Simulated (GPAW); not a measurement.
InP:

```
CELL_PARAMETERS angstrom
0.00000 2.93050 2.93050
2.93050 0.00000 2.93050
2.93050 2.93050 0.00000
ATOMIC_POSITIONS crystal
In 0.00000 0.00000 0.00000
P 0.75000 0.75000 0.75000
```

```yaml
Program: GPAW 26.7.0
Task: relaxation of cell and atoms
Functional: LDA
Potentials_or_basis: the program's PAW data sets (release 1.2.1) made for this functional
Cutoff: 600 eV
Basis: pw
k_mesh: 8 × 8 × 8
Occupations: fermi-dirac, width 0.05 eV
Spin: no spin polarisation
```

At the start: pressure -1.5 GPa; volume 25.17 Å³/atom.

Where does the relaxation end?

Over 3 steps the energy falls by 2.4 meV/atom and the volume is 24.62 Å³/atom (-2.2 %); space group F-43m (No. 216, to 0.05 Å).

Step by step:
```csv
step,energy change (eV),largest force (eV/Å),pressure (GPa),volume (Å³)
1,0.0000,0.0000,-1.48,50.33
2,-0.0020,0.0000,-1.15,50.08
3,-0.0048,0.0000,0.03,49.23
```

Final structure:
```
In P
1.0
     0.00000    2.90897    2.90897
     2.90897    0.00000    2.90897
     2.90897    2.90897    0.00000
In P
1 1
Direct
  0.00000 0.00000 0.00000
  0.75000 0.75000 0.75000
```

Caveat: the real-space grid changes only in steps as the cell moves.

The LDA cell relaxation behind this (2 atoms in its input) took 45 s of wall time on one thread of Arm Neoverse V1. The host was shared, so the time is rough.
